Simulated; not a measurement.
**Computed properties of Cu3Ag3P2S8 (P1)**

All numbers come from an electronic-structure code. The values are computed, non-magnetic, and not measurements.

Cu3Ag3P2S8 (P1) from a database of computed structures, relaxed with r2SCAN. The symmetry is P1 (No. 1, triclinic); a = 6.262 Å, b = 6.368 Å, c = 7.701 Å, α = 89.6°, β = 89.6°, γ = 89.5° in the conventional setting, 19.19 Å³ an atom. Cu has 4 S at 2.30–2.33 Å; Cu has 4 S at 2.29–2.34 Å; Cu has 4 S at 2.27–2.29 Å; Ag has 4 S at 2.49–2.56 Å; Ag has 4 S at 2.51–2.59 Å; Ag has 4 S at 2.54–2.61 Å; P has 4 S at 2.05–2.10 Å; P has 4 S at 2.06–2.09 Å (further sites aren't listed).

On this one geometry the levels give:
```
  level  k mesh  gap (eV)      kind  edges  least direct gap (eV)
    PBE   4×4×4      1.07  indirect  Z → Γ                   1.20
PBE+SOC   4×4×4      1.06  indirect  Z → Γ                   1.19
 r2SCAN   4×4×4      1.46  indirect  Z → Γ                   1.57
```
PBE, PBE+SOC: smearing of 0.02 eV; the others have fixed occupations.
Wave cutoffs: 420 eV, 500 eV (r2SCAN). Set aside, since their points miss a band edge that the other levels read or their mesh is too coarse: HSE06, PBE0.

r2SCAN gives an indirect gap of 1.46 eV, from Z to Γ; the least direct gap is 1.57 eV at Γ. Spin-orbit coupling changes the PBE gap by 0.00 eV, to 1.06 eV.

For gaps to 0.1 eV, spin-orbit coupling (up to 0.01 eV here) can be left out. All these functionals give a gap of the same kind, indirect.

Only the levels marked +SOC include spin-orbit coupling.

Time and hardware: 5 timed runs behind this (inputs of 16 atoms) needed 26 to 87 s of wall time each (median 51 s), on one NVIDIA H100 GPU, with 2 threads of AMD EPYC 7R13 (Zen 3). Of these: r2SCAN single point, 26 s; PBE band structure, 35 s; r2SCAN relaxation, 51 s; PBE relaxation, 87 s. Each time covers all that its run computed. The hosts were shared, so the times are rough. The program was a development build.
